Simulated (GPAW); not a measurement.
**GdZn in GPAW: convergence with bands over the usual count**

Input of the first run (bands over the usual count 0.72); the others differ in this setting and in those tied to it:

Contents of run.py:

```python
from ase import Atoms
from ase.dft.bandgap import bandgap
from ase.io import write
from ase.units import GPa
from gpaw import GPAW, PW

atoms = Atoms(['Gd', 'Zn'],
              cell=[[3.618, 0.0, 0.0],
                    [0.0, 3.618, 0.0],
                    [0.0, 0.0, 3.618]],
              scaled_positions=[[0.0, 0.0, 0.0],
                                [0.5, 0.5, 0.5]],
              pbc=True)
atoms.set_initial_magnetic_moments([7.0, 0.0])

calc = GPAW(mode=PW(800),
            xc='PBE',
            kpts={'size': (6, 6, 6), 'gamma': True},
            occupations={'name': 'fermi-dirac', 'width': 0.05},
            nbands=21,
            convergence={'density': 1e-05, 'energy': 1e-05},
            maxiter=100,
            txt='gpaw.txt')
atoms.calc = calc
energy = atoms.get_potential_energy()
forces = atoms.get_forces()
stress = atoms.get_stress()
calc.write('gs.gpw')
write('result.traj', atoms)
print(f'Energy: {energy:.6f} eV')
print('Forces (eV/A):')
print(forces.round(4))
print('Stress (GPa):', (stress / GPa).round(3))
print('Moments:', calc.get_magnetic_moments().round(3))
print('Fermi level:', round(calc.get_fermi_level(), 4), 'eV')
print(f'Gap: {bandgap(calc)[0]:.4f} eV, direct: {bandgap(calc, direct=True)[0]:.4f} eV')
```

Potentials or basis: GPAW PAW data sets (gpaw-data 1.2.1), pw.

Command:

```sh
$ OMP_NUM_THREADS=1 python run.py
```

Hardware: 1 thread of Arm Neoverse V2, with other jobs on the host.

```tsv
bands over the usual count	energy less the tightest run, at zero smearing (meV/atom)	SCF cycles	CPU time (s)	peak memory (GiB)
0.72	0.00	21	59	0.22
0.8	0.00	22	68	0.22
0.9	0.00	22	76	0.23
1	0.00	22	87	0.23
1.3	0.00	22	110	0.25
1.7	0.00	22	140	0.27
2.5	0.00	23	220	0.3
```

Against the tightest run, the energy stays within 1 meV/atom from 0.72 on. The tightest run that finished is the yardstick and may itself not be fully converged.

Caveat, for the tightest run too: one-centre terms of the f shell are cut off; spin-orbit coupling is left out, which moves the levels of the heavy elements; without U or exact exchange the f levels are misplaced, which can shift volumes. The state reached can hang on the start; a lower one may exist.
